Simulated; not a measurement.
# Run, SbI3Cl8

input.yaml

```yaml
crystal:
  lattice:
    - [7.039664, 0.0, 0.0]
    - [1.03418, 6.986579, 0.0]
    - [0.965547, 0.079523, 7.675007]
  atoms:
    - { symbol: Cl, position: [0.50023, 0.24321, 0.91687] }
    - { symbol: Cl, position: [0.49977, 0.75679, 0.08313] }
    - { symbol: Cl, position: [0.83411, 0.22296, 0.49312] }
    - { symbol: Cl, position: [0.16589, 0.77704, 0.50688] }
    - { symbol: Cl, position: [0.71984, 0.70372, 0.43366] }
    - { symbol: Cl, position: [0.28016, 0.29628, 0.56634] }
    - { symbol: Sb, position: [0.0, 0.5, 0.5] }
    - { symbol: I, position: [0.0, 0.0, 0.0] }
    - { symbol: I, position: [0.65577, 0.2333, 0.16952] }
    - { symbol: I, position: [0.34423, 0.7667, 0.83048] }
    - { symbol: Cl, position: [0.10925, 0.46646, 0.20112] }
    - { symbol: Cl, position: [0.89075, 0.53354, 0.79888] }
kpoints:
  mp_grid: { grid: [3, 3, 3], shift: [0.0, 0.0, 0.0] }
magnetization:
  spin_polarized: false
scf:
  occupations: { method: fermi_dirac }
  lower_state_search: "off"
  max_iter: 200
hamiltonian:
  pseudopotentials: { kind: paw }
  xc: pbe
basis:
  ecutwfc: 420
  fft_grid_basis: typed
output:
  forces: true
  stress: true
  eigenvalues: true
  populations: true
  elf: true
  write_potential: true
  volumetric_format: npy
  dos:
    e_range: [-12, 8]
    de: 0.05
    projected: { site_lists: { Cl: [Cl], I: [I], Sb: [Sb] } }
checkpoint:
  read: saved_state
```

Run as

```sh
dft run input.yaml --threads 1 --pin off --max-ram 2560MiB --backend cpu --events-out ev --progress --plain --runs-dir out
```

The run starts from an earlier solution of this cell. 

Output (shortened):

```
SCF iter   1: F=—  Δρ=3.27e-4  dr2=5.39e-4
SCF iter   2: F=—  Δρ=1.64e-4  dr2=1.29e-4
SCF iter   3: F=—  Δρ=4.74e-5  dr2=1.51e-5
SCF iter   4: F=—  Δρ=1.53e-5  dr2=1.31e-6
SCF iter   5: F=—  Δρ=4.74e-6  dr2=1.18e-7
SCF iter   6: F=-37663.8300 eV  Δρ=1.34e-6  dr2=1.13e-8
Free energy (F): -37663.8300 eV
Harris-Foulkes:  -37663.8300 eV  (|F-HF|=6.99e-9)
Internal energy: -37663.8282 eV  (E = F + TS)
E sigma→0 (E₀):  -37663.8291 eV
Entropy (-TS):   -0.0018 eV (-0.149 meV/atom)
Fermi energy:    3.6389 eV
--- Per-component energies (eV) ---
  E_band       = -1749.3263
  E_kinetic    = 2060.2095
  E_local      = -11591.4331  (includes V_loc(G=0)·N_el)
  E_nonlocal   = 319.2099
  E_hartree    = 5315.2719
  E_xc         = -1376.2025
  E_vxc        = -1453.3767  (∫ρ·V_xc dr)
  E_paw        = -24295.7841  (= ΣΔE_a)
  E_vpaw       = -1714.4784  (= ΣTr[D̂ρ^β])
  E_aug_tail   = 0.0007  (compensation charges beyond the density's cutoff)
  E_ewald      = -8095.1005
  E_smearing   = -0.0018  (= −TS)
--- Stress (GPa, compression-positive) ---
        2.3473      -0.0062      -0.0383
       -0.0062       2.4103      -0.0649
       -0.0383      -0.0649       2.0332
  P = ⅓ Tr σ = 2.2636 GPa (22.636 kbar)
--- Löwdin populations: 12 sites ---
  site symbol       q [e]
     0     Cl      7.2149
     1     Cl      7.2149
     2     Cl      7.2858
     3     Cl      7.2858
     4     Cl      7.3331
     5     Cl      7.3331
     6     Sb     13.4017
     7      I     16.9167
     8      I     16.3849
     9      I     16.3849
    10     Cl      7.3173
    11     Cl      7.3173
  spilling = 0.0050 (of n_electrons = 122.0000)
```

Origin: a database entry at a rescaled volume.

Cost: 33 s on 1 thread of Intel(R) Xeon(R) Platinum 8488C (Sapphire Rapids), with other jobs on the host, peak memory 0.73 GiB (start from a saved density).
